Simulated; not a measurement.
A run of the program is set up as follows.

File input.yaml:

```yaml
crystal:
  lattice:
    - [3.02, 0.0, 0.0]
    - [-1.51, 2.6153967194, 0.0]
    - [0.0, 0.0, 3.05]
  atoms:
    - { symbol: W, position: [0.0, 0.0, 0.0] }
    - { symbol: B, position: [0.6666666667, 0.3333333333, 0.5] }
    - { symbol: B, position: [0.3333333333, 0.6666666667, 0.5] }
hamiltonian:
  xc: blyp
  pseudopotentials: { kind: paw }
  dispersion: d3bj
kpoints:
  mp_grid: { grid: [10, 10, 9] }
scf:
  occupations: { method: fermi_dirac, width: 0.05 }
output:
  forces: true
  stress: true
  eigenvalues: true
  write_density: true
  write_potential: true
  elf: true
  volumetric_format: npy
relax:
  f_tol: 0.01
  max_steps: 40
  cell: { stress_tol: 0.05 }
```

Potentials or basis: built-in PAW.

Command:

```bash
$ dft run input.yaml --threads 2 --pin off --max-ram 5632MiB --backend cpu --events-out ev --progress --plain --runs-dir out
```

Q: What does it give for the relaxed cell?

A: a = 2.967 Å, b = 2.967 Å, c = 3.412 Å, α = 90.00°, β = 90.00°, γ = 120.00°.

Q: Estimate the space group after relaxing (to 0.05 Å).

A: P6/mmm (No. 191).

Step by step:
```tsv
step	energy change (eV)	largest force (eV/Å)	volume (Å³)
1	0.0000	0.0000	24.09
2	-0.2056	0.0000	25.58
3	-0.2597	0.0000	25.99
4	-0.2761	0.0000	25.78
5	-0.2773	0.0000	25.96
6	-0.2773	0.0000	25.97
7	-0.2852	0.0000	25.97
8	-0.2853	0.0000	26.00
9	-0.2853	0.0000	26.01
10	-0.2854	0.0000	26.01
```

Caveat: the plane-wave basis is chosen anew once the cell has moved, so the energies of steps on either side of that aren't comparable; pairwise dispersion overbinds metals, which lowers pressure and volume; the PAW data sets come from PBE, with cores solved anew for the run's functional, which leaves a small shift of forces and pressure. Zero-point motion and thermal expansion aren't in these numbers.
